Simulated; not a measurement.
## NbB2 under changes of volume

One of the cells (9.089 Å³/atom); the others are scaled copies at fixed shape and fractional positions:

```
Nb B
1.0
     3.08600    0.00000    0.00000
    -1.54300    2.67255    0.00000
     0.00000    0.00000    3.30600
Nb B
1 2
Direct
  0.00000 0.00000 0.00000
  0.66667 0.33333 0.50000
  0.33333 0.66667 0.50000
```

```yaml
Program: an electronic-structure code
Functional: PBE
Potentials_or_basis: all-electron LAPW, scalar-relativistic
Cutoff: 298 eV (chosen from the basis error)
Basis_error_allowed: 0.001 eV/atom
k_mesh: 10 × 10 × 8
Occupations: fermi-dirac, width 0.05 eV
Spin: no spin polarisation
```

```tsv
volume (Å³/atom)	energy over the lowest point (meV/atom)	pressure (GPa)
8.543	60.67	28.2
8.725	33.31	20.2
8.907	14.61	12.9
9.089	?	?
9.271	0.00	0.4
9.452	2.70	-5.0
9.634	11.26	-9.9
```

What does the run at 9.089 Å³/atom give?

Energy over the lowest point 3.75 meV/atom; pressure 6.4 GPa.

Worked out: A Birch-Murnaghan fit of order 3 (a polynomial in V^(-2/3)) to the other rows has its minimum at 9.28 Å³/atom with B0 = V·E''(V) = 288 GPa and B' = 3.9 at fixed shape and positions, which overstates the stiffness. It gives 3.75 meV/atom at 9.089 Å³/atom, against the run's 3.75, and -dE/dV = 6.3 GPa, against 6.4.

Energies are extrapolated to zero smearing.

Cost: 7 timed runs behind this (PBE single point; inputs of 3 atoms) took 6.9 to 7.7 s of wall time each (median 7 s), on 2 threads of Arm Neoverse V1. Launch command: `dft run input.yaml --threads 2 --pin off --max-ram 5120MiB --backend cpu --events-out ev --progress --plain --runs-dir out`. The hosts were shared, so the times are rough. The program was a development build.
